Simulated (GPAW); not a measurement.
# TiSe2 (P-3m1) in GPAW: notebook

One crystal, TiSe2, is run at these levels: PBE; tasks: relaxation of cell and atoms, single point.

The COD entry that gives the cell may itself be a prediction, so a difference from it is no test against experiment.

All numbers are computed with GPAW 26.7.0; they aren't measurements. Logs are shortened: lines on timing, memory, paths and dates and some standing lists are left out, and cuts for length are marked. The log counts tension as positive stress, the text compression.

## (1) The structure

It takes space group P-3m1 (No. 164, trigonal). The conventional cell has a = 3.536 Å, b = 3.536 Å, c = 6.004 Å, α = 90.00°, β = 90.00°, γ = 120.00°. Around Se (site symmetry 3m) lie 3 Ti at 2.55 Å. Around Ti (site symmetry -3m) lie 6 Se at 2.55 Å.

## (2) Relaxation of cell and atoms, PBE

The input, run.py:

```python
from ase.filters import FrechetCellFilter
from ase.io import read, write
from ase.optimize import LBFGS
from gpaw import GPAW, PW

atoms = read('POSCAR')

calc = GPAW(mode=PW(600),
            xc='PBE',
            kpts={'size': (9, 9, 5), 'gamma': True},
            occupations={'name': 'fermi-dirac', 'width': 0.05},
            nbands=24,
            convergence={'density': 1e-05, 'forces': 0.0001},
            maxiter=150,
            txt='gpaw.txt')
atoms.calc = calc
opt = LBFGS(FrechetCellFilter(atoms), trajectory='relax.traj', logfile='-')
done = opt.run(fmax=0.01, steps=100)
calc.write('gs.gpw')
write('result.traj', atoms)
print('Converged:', done)
print('Cell:', atoms.cell.cellpar().round(4))
print('Volume:', round(atoms.get_volume(), 4))
print(atoms.get_scaled_positions().round(5))
```

The input, POSCAR:

```
TiSe2
1.0
    3.5360000000      0.0000000000      0.0000000000
   -1.7680000000      3.0622658278      0.0000000000
    0.0000000000      0.0000000000      6.0040000000
Se Ti
2 1
Direct
    0.6666666667      0.3333333333      0.7448000000
    0.3333333333      0.6666666667      0.2552000000
    0.0000000000      0.0000000000      0.0000000000
```

Potentials or basis: GPAW PAW data sets (gpaw-data 1.2.1), pw.

Command:

```console
$ OMP_NUM_THREADS=1 python run.py
```

gpaw.txt:

```text
__  _  _
 | _ |_)|_||  |
 |__||  | ||/\| - 26.7.0

Input parameters:
  mode=PW(ecut=600.0),
  convergence={'density': 1e-05, 'forces': 0.0001},
  kpts=MonkhorstPack(size=(9, 9, 5), gamma=True),
  maxiter=150,
  nbands=24,
  occupations=Occupations(name='fermi-dirac', width=0.05),
  xc=XC(name='PBE')

Diagonalizing LCAO Hamiltonian
Converting LCAO to pw mode

            Se

         Se

       Ti
[... 245 lines left out ...]
       Ti

Atoms  # Å, Bohr magnetons
|   | symbol |         x |         y |         z |    initial magnetic moments |
|---|--------|-----------|-----------|-----------|-----------------------------|
| 0 |     Se |  1.769166 |  1.021428 |  4.476639 | ( 0.0000,  0.0000,  0.0000) |
| 1 |     Se | -0.000000 |  2.042856 |  1.535818 | ( 0.0000,  0.0000,  0.0000) |
| 2 |     Ti | -0.000000 | -0.000000 | -0.000000 | ( 0.0000,  0.0000,  0.0000) |

Unit cell  # Å
| periodic |         x |        y |        z |  lengths |     angles |
|----------|-----------|----------|----------|----------|------------|
|      yes |  3.538331 | 0.000000 | 0.000000 | 3.538331 |  90.000000 |
|      yes | -1.769166 | 3.064285 | 0.000000 | 3.538331 |  90.000000 |
|      yes |  0.000000 | 0.000000 | 6.012457 | 6.012457 | 120.000000 |
[... 209 lines left out ...]
Stress tensor  # eV/Ang^3
|         x |         y |         z |
|-----------|-----------|-----------|
| -0.004726 |  0.000000 |  0.000000 |
|  0.000000 | -0.004726 |  0.000000 |
|  0.000000 |  0.000000 | -0.011247 |

Forces  # eV/Ang
|       x |        y |        z |
|---------|----------|----------|
| 0.00000 |  0.00000 | -0.05263 |  # Se   0
| 0.00000 | -0.00000 |  0.05263 |  # Se   1
| 0.00000 |  0.00000 |  0.00000 |  # Ti   2

Interpolating wave functions to new cell
[... 250 lines left out ...]
       Ti

Atoms  # Å, Bohr magnetons
|   | symbol |         x |         y |         z |    initial magnetic moments |
|---|--------|-----------|-----------|-----------|-----------------------------|
| 0 |     Se |  1.773486 |  1.023922 |  4.502366 | ( 0.0000,  0.0000,  0.0000) |
| 1 |     Se | -0.000000 |  2.047845 |  1.548036 | ( 0.0000,  0.0000,  0.0000) |
| 2 |     Ti | -0.000000 | -0.000000 | -0.000000 | ( 0.0000,  0.0000,  0.0000) |

Unit cell  # Å
| periodic |         x |        y |        z |  lengths |     angles |
|----------|-----------|----------|----------|----------|------------|
|      yes |  3.546971 | 0.000000 | 0.000000 | 3.546971 |  90.000000 |
|      yes | -1.773486 | 3.071767 | 0.000000 | 3.546971 |  90.000000 |
|      yes |  0.000000 | 0.000000 | 6.050402 | 6.050402 | 120.000000 |
[... 209 lines left out ...]
Stress tensor  # eV/Ang^3
|        x |        y |         z |
|----------|----------|-----------|
| 0.000974 | 0.000000 |  0.000000 |
| 0.000000 | 0.000974 |  0.000000 |
| 0.000000 | 0.000000 | -0.002999 |

Forces  # eV/Ang
|        x |       y |        z |
|----------|---------|----------|
| -0.00000 | 0.00000 |  0.10598 |  # Se   0
|  0.00000 | 0.00000 | -0.10598 |  # Se   1
|  0.00000 | 0.00000 |  0.00000 |  # Ti   2

Interpolating wave functions to new cell
[... 228 lines left out ...]
No gap
No difference between direct/indirect transitions

Stress tensor  # eV/Ang^3
|        x |         y |         z |
|----------|-----------|-----------|
| 0.004318 |  0.000000 |  0.000000 |
| 0.000000 |  0.004318 | -0.000000 |
| 0.000000 | -0.000000 |  0.001255 |

Forces  # eV/Ang
|        x |        y |        z |
|----------|----------|----------|
| -0.00000 | -0.00000 |  0.14737 |  # Se   0
|  0.00000 |  0.00000 | -0.14737 |  # Se   1
| -0.00000 |  0.00000 |  0.00000 |  # Ti   2
[... 9 lines left out ...]
Atoms  # Å, Bohr magnetons
|   | symbol |         x |        y |        z |    initial magnetic moments |
|---|--------|-----------|----------|----------|-----------------------------|
| 0 |     Se |  1.779941 | 1.027649 | 4.672363 | ( 0.0000,  0.0000,  0.0000) |
| 1 |     Se | -0.000000 | 2.055299 | 1.549269 | ( 0.0000,  0.0000,  0.0000) |
| 2 |     Ti | -0.000000 | 0.000000 | 0.000000 | ( 0.0000,  0.0000,  0.0000) |

Unit cell  # Å
| periodic |         x |         y |        z |  lengths |     angles |
|----------|-----------|-----------|----------|----------|------------|
|      yes |  3.559882 |  0.000000 | 0.000000 | 3.559882 |  90.000000 |
|      yes | -1.779941 |  3.082948 | 0.000000 | 3.559882 |  90.000000 |
|      yes |  0.000000 | -0.000000 | 6.221632 | 6.221632 | 120.000000 |

Number of symmetries: 12
Symmetry operations  # r_c * U_cc + t_c -> r_c
|    | kind |            matrix            |
|----|------|------------------------------|
|  0 |  σ   |  1, 1, 0,  0,-1, 0,  0, 0, 1 |
|  1 |  S6  |  1, 1, 0, -1, 0, 0,  0, 0,-1 |
|  2 |  E   |  1, 0, 0,  0, 1, 0,  0, 0, 1 |
|  3 |  C2  |  1, 0, 0, -1,-1, 0,  0, 0,-1 |
|  4 |  C2  |  0, 1, 0,  1, 0, 0,  0, 0,-1 |
|  5 |  C3  |  0, 1, 0, -1,-1, 0,  0, 0, 1 |
|  6 |  S6  |  0,-1, 0,  1, 1, 0,  0, 0,-1 |
|  7 |  σ   |  0,-1, 0, -1, 0, 0,  0, 0, 1 |
|  8 |  σ   | -1, 0, 0,  1, 1, 0,  0, 0, 1 |
[... 195 lines left out ...]
No gap
No difference between direct/indirect transitions

Stress tensor  # eV/Ang^3
|         x |         y |        z |
|-----------|-----------|----------|
|  0.005679 | -0.000000 | 0.000000 |
| -0.000000 |  0.005679 | 0.000000 |
|  0.000000 |  0.000000 | 0.002041 |

Forces  # eV/Ang
|        x |        y |        z |
|----------|----------|----------|
|  0.00000 |  0.00000 |  0.12337 |  # Se   0
| -0.00000 |  0.00000 | -0.12337 |  # Se   1
|  0.00000 | -0.00000 |  0.00000 |  # Ti   2
[... 9 lines left out ...]
Atoms  # Å, Bohr magnetons
|   | symbol |         x |        y |         z |    initial magnetic moments |
|---|--------|-----------|----------|-----------|-----------------------------|
| 0 |     Se |  1.781654 | 1.028638 |  4.808010 | ( 0.0000,  0.0000,  0.0000) |
| 1 |     Se | -0.000000 | 2.057277 |  1.541187 | ( 0.0000,  0.0000,  0.0000) |
| 2 |     Ti | -0.000000 | 0.000000 | -0.000000 | ( 0.0000,  0.0000,  0.0000) |

Unit cell  # Å
| periodic |         x |        y |         z |  lengths |     angles |
|----------|-----------|----------|-----------|----------|------------|
|      yes |  3.563307 | 0.000000 | -0.000000 | 3.563307 |  90.000000 |
|      yes | -1.781654 | 3.085915 | -0.000000 | 3.563307 |  90.000000 |
|      yes |  0.000000 | 0.000000 |  6.349197 | 6.349197 | 120.000000 |

Number of symmetries: 12
Symmetry operations  # r_c * U_cc + t_c -> r_c
|    | kind |            matrix            |
|----|------|------------------------------|
|  0 |  σ   |  1, 1, 0,  0,-1, 0,  0, 0, 1 |
|  1 |  S6  |  1, 1, 0, -1, 0, 0,  0, 0,-1 |
|  2 |  E   |  1, 0, 0,  0, 1, 0,  0, 0, 1 |
|  3 |  C2  |  1, 0, 0, -1,-1, 0,  0, 0,-1 |
|  4 |  C2  |  0, 1, 0,  1, 0, 0,  0, 0,-1 |
|  5 |  C3  |  0, 1, 0, -1,-1, 0,  0, 0, 1 |
|  6 |  S6  |  0,-1, 0,  1, 1, 0,  0, 0,-1 |
|  7 |  σ   |  0,-1, 0, -1, 0, 0,  0, 0, 1 |
|  8 |  σ   | -1, 0, 0,  1, 1, 0,  0, 0, 1 |
[... 137 lines left out ...]
SCF iterations
|iter     | |      energy | eigst |  dens |force |
|---------|-|-------------|-------|-------|------|
|iter:   1| |  -19.738977 | -0.19 |       |      |
|iter:   2| |  -18.000233 | -2.16 | -0.81 |      |
|iter:   3| |  -17.416645 | -2.60 | -1.11 |      |
|iter:   4| |  -17.097020 | -1.90 | -1.32 |      |
|iter:   5| |  -17.033792 | -2.77 | -1.54 |      |
|iter:   6| |  -17.020852 | -3.30 | -1.87 |      |
|iter:   7| |  -17.020255 | -4.57 | -2.30 |      |
|iter:   8| |  -17.019344c| -4.32 | -2.42 |      |
|iter:   9| |  -17.019352c| -6.00 | -3.41 |      |
|iter:  10| |  -17.019345c| -6.81 | -3.75 |      |
|iter:  11| |  -17.019344c| -7.62c| -4.57 |      |
|iter:  12| |  -17.019344c| -8.08c| -5.07c|      |
|iter:  13| |  -17.019344c| -8.68c| -5.77c|-3.48 |
|iter:  14| |  -17.019344c| -9.22c| -6.56c|-4.97c|

Converged in 14 steps
Energy contributions relative to reference atoms: (reference = -155431.078543)

Energy contributions:
  Kinetic:          21.734859
  Coulomb:         -23.567537
  Zero:              0.022124
  External:          0.000000
  Xc:              -15.205952
  Entropy:          -0.005676
  Spinorbit:         0.000000
  ----------------------------
  Free energy:     -17.022182
  Extrapolated:    -17.019344
[... 53 lines left out ...]
Atoms  # Å, Bohr magnetons
|   | symbol |         x |        y |         z |    initial magnetic moments |
|---|--------|-----------|----------|-----------|-----------------------------|
| 0 |     Se |  1.781018 | 1.028271 |  4.863232 | ( 0.0000,  0.0000,  0.0000) |
| 1 |     Se | -0.000000 | 2.056542 |  1.536937 | ( 0.0000,  0.0000,  0.0000) |
| 2 |     Ti | -0.000000 | 0.000000 | -0.000000 | ( 0.0000,  0.0000,  0.0000) |

Unit cell  # Å
| periodic |         x |         y |        z |  lengths |     angles |
|----------|-----------|-----------|----------|----------|------------|
|      yes |  3.562035 | -0.000000 | 0.000000 | 3.562035 |  90.000000 |
|      yes | -1.781018 |  3.084813 | 0.000000 | 3.562035 |  90.000000 |
|      yes | -0.000000 |  0.000000 | 6.400169 | 6.400169 | 120.000000 |

Number of symmetries: 12
Symmetry operations  # r_c * U_cc + t_c -> r_c
|    | kind |            matrix            |
|----|------|------------------------------|
|  0 |  σ   |  1, 1, 0,  0,-1, 0,  0, 0, 1 |
|  1 |  S6  |  1, 1, 0, -1, 0, 0,  0, 0,-1 |
|  2 |  E   |  1, 0, 0,  0, 1, 0,  0, 0, 1 |
|  3 |  C2  |  1, 0, 0, -1,-1, 0,  0, 0,-1 |
|  4 |  C2  |  0, 1, 0,  1, 0, 0,  0, 0,-1 |
|  5 |  C3  |  0, 1, 0, -1,-1, 0,  0, 0, 1 |
|  6 |  S6  |  0,-1, 0,  1, 1, 0,  0, 0,-1 |
|  7 |  σ   |  0,-1, 0, -1, 0, 0,  0, 0, 1 |
|  8 |  σ   | -1, 0, 0,  1, 1, 0,  0, 0, 1 |
[... 198 lines left out ...]
Stress tensor  # eV/Ang^3
|        x |        y |         z |
|----------|----------|-----------|
| 0.003982 | 0.000000 |  0.000000 |
| 0.000000 | 0.003982 |  0.000000 |
| 0.000000 | 0.000000 | -0.001884 |

Forces  # eV/Ang
|        x |       y |        z |
|----------|---------|----------|
|  0.00000 | 0.00000 | -0.02647 |  # Se   0
|  0.00000 | 0.00000 |  0.02647 |  # Se   1
| -0.00000 | 0.00000 |  0.00000 |  # Ti   2

Interpolating wave functions to new cell
[... 253 lines left out ...]
Atoms  # Å, Bohr magnetons
|   | symbol |         x |        y |         z |    initial magnetic moments |
|---|--------|-----------|----------|-----------|-----------------------------|
| 0 |     Se |  1.775491 | 1.025080 |  4.913341 | ( 0.0000,  0.0000,  0.0000) |
| 1 |     Se | -0.000000 | 2.050161 |  1.537376 | ( 0.0000,  0.0000,  0.0000) |
| 2 |     Ti | -0.000000 | 0.000000 | -0.000000 | ( 0.0000,  0.0000,  0.0000) |

Unit cell  # Å
| periodic |         x |        y |         z |  lengths |     angles |
|----------|-----------|----------|-----------|----------|------------|
|      yes |  3.550982 | 0.000000 | -0.000000 | 3.550982 |  90.000000 |
|      yes | -1.775491 | 3.075241 | -0.000000 | 3.550982 |  90.000000 |
|      yes | -0.000000 | 0.000000 |  6.450717 | 6.450717 | 120.000000 |

Number of symmetries: 12
Symmetry operations  # r_c * U_cc + t_c -> r_c
|    | kind |            matrix            |
|----|------|------------------------------|
|  0 |  σ   |  1, 1, 0,  0,-1, 0,  0, 0, 1 |
|  1 |  S6  |  1, 1, 0, -1, 0, 0,  0, 0,-1 |
|  2 |  E   |  1, 0, 0,  0, 1, 0,  0, 0, 1 |
|  3 |  C2  |  1, 0, 0, -1,-1, 0,  0, 0,-1 |
|  4 |  C2  |  0, 1, 0,  1, 0, 0,  0, 0,-1 |
|  5 |  C3  |  0, 1, 0, -1,-1, 0,  0, 0, 1 |
|  6 |  S6  |  0,-1, 0,  1, 1, 0,  0, 0,-1 |
|  7 |  σ   |  0,-1, 0, -1, 0, 0,  0, 0, 1 |
|  8 |  σ   | -1, 0, 0,  1, 1, 0,  0, 0, 1 |
[... 938 lines left out ...]
Forces  # eV/Ang
|       x |       y |        z |
|---------|---------|----------|
| 0.00000 | 0.00000 | -0.00318 |  # Se   0
| 0.00000 | 0.00000 |  0.00318 |  # Se   1
| 0.00000 | 0.00000 |  0.00000 |  # Ti   2

# Writing to gs.gpw (mode='')
```

It took 9 min on 1 thread of Arm Neoverse V2, shared host; peak memory 0.36 GiB.

Results:

```
Free energy                            : -17.0265 eV
Relaxed volume                         : 23.49 Å³/atom
Relaxed cell                           : a = 3.540 Å, b = 3.540 Å, c = 6.495 Å, α = 90.00°, β = 90.00°, γ = 120.00°
Space group after relaxing (to 0.05 Å) : P-3m1 (No. 164)
Energy gained by relaxing              : 9.9 meV/atom
Ionic steps                            : 13
Pressure after relaxing                : 0.0 GPa
Largest force after relaxing           : 0.003 eV/Å
Band gap on the k mesh                 : none (metal or under the smearing width)
```

Forces on the atoms (eV/Å):
```
Se   0.000  0.000 -0.003
Se   0.000  0.000  0.003
Ti   0.000  0.000  0.000
```

The path:
| step | energy change (eV) | largest force (eV/Å) | pressure (GPa) | volume (Å³) |
| --- | --- | --- | --- | --- |
| 1 | 0.0000 | 0.1006 | 1.41 | 65.01 |
| 2 | -0.0021 | 0.0526 | 1.11 | 65.19 |
| 3 | -0.0060 | 0.0959 | 0.15 | 65.81 |
| 4 | -0.0065 | 0.1060 | 0.06 | 65.92 |
| 5 | -0.0126 | 0.1474 | -0.53 | 67.09 |
| 6 | -0.0186 | 0.1234 | -0.72 | 68.28 |
| 7 | -0.0254 | 0.0301 | -0.55 | 69.82 |
| 8 | -0.0271 | 0.0265 | -0.32 | 70.33 |
| 9 | -0.0277 | 0.0502 | -0.17 | 70.42 |
| 10 | -0.0287 | 0.0735 | 0.10 | 70.44 |
| 11 | -0.0292 | 0.0595 | 0.21 | 70.39 |
| 12 | -0.0294 | 0.0226 | 0.14 | 70.40 |
| 13 | -0.0296 | 0.0032 | 0.04 | 70.47 |

Final structure:
```yaml
crystal:
  lattice:
    - [3.53956, 0.00000, 0.00000]
    - [-1.76978, 3.06535, 0.00000]
    - [0.00000, 0.00000, 6.49526]
  atoms:
    - { symbol: Se, position: [0.66667, 0.33333, 0.76154] }
    - { symbol: Se, position: [0.33333, 0.66667, 0.23846] }
    - { symbol: Ti, position: [0.00000, 0.00000, 0.00000] }
```

Caveat: the real-space grid changes only in steps as the cell moves; this functional lacks dispersion, which binds the layers, so the pressure and a relaxed spacing across them are unreliable. Zero-point motion and thermal expansion aren't in these numbers.

## (3) Single point, PBE

The input, run.py:

```python
from ase.dft.bandgap import bandgap
from ase.io import read, write
from ase.units import GPa
from gpaw import GPAW, PW

atoms = read('POSCAR')

calc = GPAW(mode=PW(600),
            xc='PBE',
            kpts={'size': (9, 9, 5), 'gamma': True},
            occupations={'name': 'methfessel-paxton', 'order': 0, 'width': 0.028999999999999998},
            nbands=24,
            convergence={'density': 1e-05, 'energy': 1e-05},
            maxiter=150,
            txt='gpaw.txt')
atoms.calc = calc
energy = atoms.get_potential_energy()
forces = atoms.get_forces()
stress = atoms.get_stress()
calc.write('gs.gpw')
write('result.traj', atoms)
print(f'Energy: {energy:.6f} eV')
print('Forces (eV/A):')
print(forces.round(4))
print('Stress (GPa):', (stress / GPa).round(3))
print('Fermi level:', round(calc.get_fermi_level(), 4), 'eV')
print(f'Gap: {bandgap(calc)[0]:.4f} eV, direct: {bandgap(calc, direct=True)[0]:.4f} eV')
```

POSCAR is that of step 2.

Potentials or basis: GPAW PAW data sets (gpaw-data 1.2.1), pw.

Command:

```console
$ OMP_NUM_THREADS=1 python run.py
```

Wall time 35 s (1 thread of Arm Neoverse V2, shared host); peak memory 0.21 GiB.

The run converged. Its results:

- Free energy: -16.9938 eV
- Pressure: 1.4 GPa
- Largest force: 0.101 eV/Å
- Band gap on the k mesh: none (metal or under the smearing width)

Forces on the atoms (eV/Å):
```
Se   0.000  0.000 -0.101
Se   0.000  0.000  0.101
Ti   0.000  0.000  0.000
```

Stress tensor (GPa, compression positive):
```
1.01 0.00 0.00
0.00 1.01 0.00
0.00 0.00 2.15
```

Levels at points of the mesh, in eV from the Fermi level:
```tsv
k point	band 8	band 9	band 10	band 11	band 12	band 13	band 14	band 15	band 16	band 17
(0.00, 0.00, 0.00)	-2.35	-2.35	0.14	0.43	0.43	0.43	0.43	0.62	3.29	3.29
```

Caveat: this functional lacks dispersion, which binds the layers, so the pressure and a relaxed spacing across them are unreliable.

[end of part 1 of 2]
